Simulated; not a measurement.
Space group Pm-3m (No. 221). a = 3.305 Å, b = 3.305 Å, c = 3.305 Å, α = 90.00°, β = 90.00°, γ = 90.00°
```json
{"atom": "Zr", "site": "1b", "symmetry": "m-3m", "x": "0.5000", "y": "0.5000", "z": "0.5000"}
{"atom": "Ir", "site": "1a", "symmetry": "m-3m", "x": "0.0000", "y": "0.0000", "z": "0.0000"}
```

Equation of state of this ZrIr structure (not necessarily the ground state), with shape and atoms relaxed at each volume where symmetry leaves them free. It has no gap at any of these volumes. Theory: DFT PBE, scalar-relativistic, plane waves, PAW.

Cutoff 420 eV; k points 12×12×12 on the computed 2-atom cell (Γ-centred); Gaussian smearing, width 0.10 eV; no spin polarisation.

```tsv
V (Å³/atom)	E − E(largest V) (meV/atom)	P (GPa)
15.877	101.81	32.06
16.418	11.00	22.01
16.960	-48.27	13.46
17.501	-80.88	6.19
18.042	-90.85	0.01
18.583	-81.52	-5.26
19.125	-55.73	-9.74
19.846	0.00	-14.69
```

**Question.** Fit a third-order Birch–Murnaghan equation to E(V).

**Answer.** V0 = 18.04 Å³/atom, B0 = 190 GPa, B0' = 4.4.

Spin-orbit coupling is left out, which matters for the bands of heavy elements.

Wall-clock times with 2 atoms in the input, where recorded: PBE single point (7 runs), 2.1 to 3 s each; PBE cell relaxation, 13 s. They ran on one thread of Arm Neoverse V2. This isn't a like-for-like benchmark. The hosts were shared, so the times are rough. The program was a development build.
